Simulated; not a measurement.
Density of states of InTe (Fm-3m, a = 6.287 Å, b = 6.287 Å, c = 6.287 Å, α = 90.00°, β = 90.00°, γ = 90.00°), in states per eV and primitive cell, averaged over bins of 0.4 eV. All numbers below come from DFT PBE, scalar-relativistic, plane waves, PAW.

Cutoff 420 eV; k points 12×12×12 on the computed 2-atom cell (Γ-centred); Gaussian smearing, width 0.10 eV; no spin polarisation.

The cell is relaxed at this level. The states (both spins) are summed by tetrahedra on a 18×18×18 mesh at the self-consistent density. Energies are bin centres; the table starts no lower than −8 eV and ends at 6 eV, or lower where the solved bands end.

It is a metal at this level.

```csv
E − E_F (eV),total,Te 5p,In 5p,In 5s,Te 5s
-6.45,0.38,0.18,0.01,0.19,0.00
-6.05,1.11,0.49,0.04,0.55,0.03
-5.65,1.48,0.61,0.07,0.73,0.06
-5.25,1.10,0.43,0.08,0.51,0.07
-4.85,0.55,0.23,0.06,0.21,0.05
-4.45,0.45,0.21,0.10,0.12,0.03
-4.05,0.76,0.39,0.22,0.12,0.02
-3.65,0.94,0.54,0.29,0.09,0.02
-3.25,1.23,0.78,0.35,0.07,0.02
-2.85,1.67,1.14,0.43,0.06,0.02
-2.45,1.64,1.17,0.37,0.06,0.02
-2.05,1.67,1.25,0.30,0.08,0.02
-1.65,1.74,1.38,0.23,0.09,0.02
-1.25,1.16,0.90,0.12,0.12,0.01
-0.85,0.47,0.18,0.11,0.16,0.01
-0.45,0.64,0.26,0.14,0.21,0.02
-0.05,1.02,0.46,0.18,0.34,0.02
0.35,1.11,0.48,0.20,0.38,0.03
0.75,0.67,0.26,0.15,0.23,0.03
1.15,0.22,0.07,0.06,0.06,0.01
1.55,0.14,0.01,0.09,0.01,0.02
1.95,0.67,0.05,0.46,0.02,0.10
2.35,1.48,0.11,1.12,0.03,0.14
2.75,1.47,0.16,1.10,0.04,0.10
3.15,1.39,0.20,0.85,0.04,0.06
3.55,1.78,0.26,0.84,0.05,0.05
3.95,1.40,0.25,0.71,0.04,0.02
4.35,2.14,0.39,1.02,0.04,0.02
4.75,1.53,0.33,0.76,0.03,0.01
5.15,1.22,0.28,0.60,0.02,0.01
```

The columns after the total are the Löwdin projections on the occupied valence shells of the potentials. The rest of the total lies in shells that are empty in the free atom, which aren't projected, and between the atoms.

Spin-orbit coupling is left out, which matters for the bands of heavy elements.

Cost: 1 run of about 0.46 core-minutes, on Arm Neoverse V1 (shared hosts).